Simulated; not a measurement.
Crystal: BaPbO3.

```
Pb Ba O
1.0
     4.36222    0.00000    0.00000
     0.00000    4.36222    0.00000
     0.00000    0.00000    4.36222
Pb Ba O
1 1 3
Direct
  0.00000 0.00000 0.00000
  0.50000 0.50000 0.50000
  0.50000 0.00000 0.00000
  0.00000 0.00000 0.50000
  0.00000 0.50000 0.00000
```

The cell comes from a database or a generator and needn't be the stable form of this composition.

```yaml
Program: an electronic-structure code
Task: relaxation of cell and atoms
Functional: r2SCAN
Potentials_or_basis: built-in PAW
Cutoff: "500 eV (not typed: the program's choice for these potentials)"
k_mesh: 6 × 6 × 6
Occupations: fermi-dirac, width 0.05 eV
Spin: no spin polarisation
```

At the start: volume 16.60 Å³/atom.

Q: Where does the relaxation end?

A: It ends after 5 steps and the volume is 15.80 Å³/atom (-4.8 %); space group Pm-3m (No. 221, to 0.05 Å).

Step by step:
| step | energy change (eV) | largest force (eV/Å) | volume (Å³) |
| --- | --- | --- | --- |
| 1 | 0.0000 | 0.0000 | 83.01 |
| 2 | -0.0598 | 0.0000 | 77.59 |
| 3 | -0.0693 | 0.0000 | 79.18 |
| 4 | -0.0695 | 0.0000 | 79.02 |
| 5 | -0.0683 | 0.0000 | 79.02 |

Final structure:
```
CELL_PARAMETERS angstrom
4.29115 0.00000 0.00000
0.00000 4.29115 0.00000
0.00000 0.00000 4.29115
ATOMIC_POSITIONS crystal
Pb 0.00000 0.00000 0.00000
Ba 0.50000 0.50000 0.50000
O 0.50000 0.00000 0.00000
O 0.00000 0.00000 0.50000
O 0.00000 0.50000 0.00000
```

Caveat: the plane-wave basis is chosen anew once the cell has moved, so the energies of steps on either side of that aren't comparable; the PAW data sets come from PBE, with cores solved anew for the run's functional, which leaves a small shift of forces and pressure.

Time and hardware: the r2SCAN cell relaxation behind this (5 atoms in its input) took 32 s of wall time on 2 threads of Intel Xeon at 2.5 GHz (Skylake/Cascade Lake), with a peak memory of 0.57 GiB. Launch command: `dft run input.yaml --threads 2 --pin off --max-ram 5632MiB --backend cpu --events-out ev --progress --plain --runs-dir out`. The host was shared with other jobs. The program was a development build.
